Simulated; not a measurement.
**Notes on CaSnO3**

```
Sn O Ca
1.0
     3.85386    0.00000    0.00000
     0.00000    3.85386    0.00000
     0.00000    0.00000    3.85386
Sn O Ca
1 3 1
Cartesian
  0.0000 0.0000 0.0000
  0.0000 1.9269 1.9269
  1.9269 0.0000 1.9269
  1.9269 1.9269 0.0000
  1.9269 1.9269 1.9269
```

Method: r2SCAN, no spin polarisation; PAW, plane waves to 500 eV, 9×9×9 Γ-centred mesh, methfessel-paxton occupations (width 0.1549 eV), atoms fixed.

Metal or insulator?

It is a metal, with about 3.9 states/eV a cell as the mean within 0.25 eV of the Fermi level, mostly O p (77 %) and Sn s (14 %).

Give the Bader charges.

Bader charges in e: Ca +1.43, Sn +1.66, O -1.03. In the mean Sn gives up most and O takes most.

What is the formation energy?

-0.32 eV an atom against the elements' usual phases (free molecules for gases, crystals otherwise, with no correction for O₂ or N₂), so it is bound against them; other compounds may still compete. Relaxing would lower it.

Is the cell too large or too small?

The pressure is 41.6 GPa (compression positive), so with the atoms held at these fractions the cell would first expand.

Describe some of the short contacts.

O–Ca at 1.93 Å: least valence density 0.76 e/Å³ and ELF 0.19 there. Sn–O at 2.73 Å: least valence density 0.19 e/Å³ and ELF 0.17 there. These are pseudo-fields; inside the PAW spheres they differ from the all-electron ones.

Origin: a database entry at a rescaled volume. Caveats: many states at the Fermi level without spin polarisation, so a magnetic state may lie lower; atoms or cell far from equilibrium; wide smearing.

Time and hardware: the run behind this (5 atoms in its input) took 32 s on one thread (processor not recorded). The program was a development build.
